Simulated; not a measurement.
A run on MoP: DFT, PBE, norm-conserving pseudopotentials, the program's default files, scalar-relativistic.

Command: `dft run input.yaml --threads 1 --pin off --max-ram 2048MiB --backend cpu --events-out ev --progress --plain --runs-dir out`

```yaml
crystal:
  lattice:
    - [3.2347550738, 0.0, 0.0]
    - [-1.6173775369, 2.8013800689, 0.0]
    - [0.0, 0.0, 3.18227878]
  atoms:
    - { symbol: Mo, position: [-0.08, -0.04, -0.06] }
    - { symbol: P, position: [0.4133333333, 0.7066666667, 0.56] }
kpoints:
  mp_grid: { grid: [11, 11, 9] }
scf:
  occupations: { method: fermi_dirac, width: 0.05 }
hamiltonian:
  xc: pbe
  pseudopotentials: { kind: nc }
output:
  forces: true
  stress: true
  eigenvalues: true
  efg: { contact_densities: true }
  populations: true
```

**Question.** How does the run end?

**Answer.** It is refused before any iteration. The log ends:
```
Error: output.efg without hamiltonian.pseudopotentials.kind: paw|paw_fr|all_electron or hamiltonian.pseudopotentials.kind: all_electron — the all-electron EFG reconstruction needs the PAW one-centre densities; drop the efg request, or set kind: paw (paw_fr under spin-orbit coupling) (under a functional that reads the kinetic-energy density, kind: paw is refused in some combinations and carries risks of its own in the rest: see hamiltonian.xc for the refusals and hamiltonian.pseudopotentials.kind for the risks, both in the input reference; kind: paw is refused beside gw.static_remainder)
```

The run behind this (2 atoms in its input) lasted 0.03 s of wall time on one thread of Arm Neoverse V1. The host was shared with other jobs. The program was a development build.
